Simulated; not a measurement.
**LiAg under changes of volume**

One of the cells (15.897 Å³/atom); the others are scaled copies at fixed shape and fractional positions:

```
Ag Li
1.0
     3.16800    0.00000    0.00000
     0.00000    3.16800    0.00000
     0.00000    0.00000    3.16800
Ag Li
1 1
Direct
  0.50000 0.50000 0.50000
  0.00000 0.00000 0.00000
```

```yaml
Program: an electronic-structure code
Functional: PBE
Potentials_or_basis: built-in PAW
Cutoff: "420 eV (not typed: the program's choice for these potentials)"
k_mesh: 8 × 8 × 8
Occupations: fermi-dirac, width 0.05 eV
Spin: no spin polarisation
```

| volume (Å³/atom) | energy over the lowest point (meV/atom) | pressure (GPa) |
| --- | --- | --- |
| 14.944 | 11.05 | 3.5 |
| 15.261 | 5.22 | 2.3 |
| 15.579 | ? | ? |
| 15.897 | 0.00 | 0.3 |
| 16.215 | 0.15 | -0.5 |
| 16.533 | 1.90 | -1.3 |
| 16.851 | 5.05 | -1.9 |

What does the run at 15.579 Å³/atom give?

Energy over the lowest point 1.61 meV/atom; pressure 1.3 GPa.

Worked out: A Birch-Murnaghan fit of order 3 (a polynomial in V^(-2/3)) to the other rows has its minimum at 16.02 Å³/atom with B0 = V·E''(V) = 43 GPa and B' = 4.8. It gives 1.61 meV/atom at 15.579 Å³/atom, against the run's 1.61, and -dE/dV = 1.3 GPa, against 1.3.

Energies are extrapolated to zero smearing.

Run times: 7 timed runs behind this (PBE single point; inputs of 2 atoms) took 0.71 to 0.75 s of wall time each (median 0.74 s), on 2 threads of Arm Neoverse V1. Launch command: `dft run input.yaml --threads 2 --pin off --max-ram 5120MiB --backend cpu --events-out ev --progress --plain --runs-dir out`. The hosts were shared with other jobs. The program was a development build.
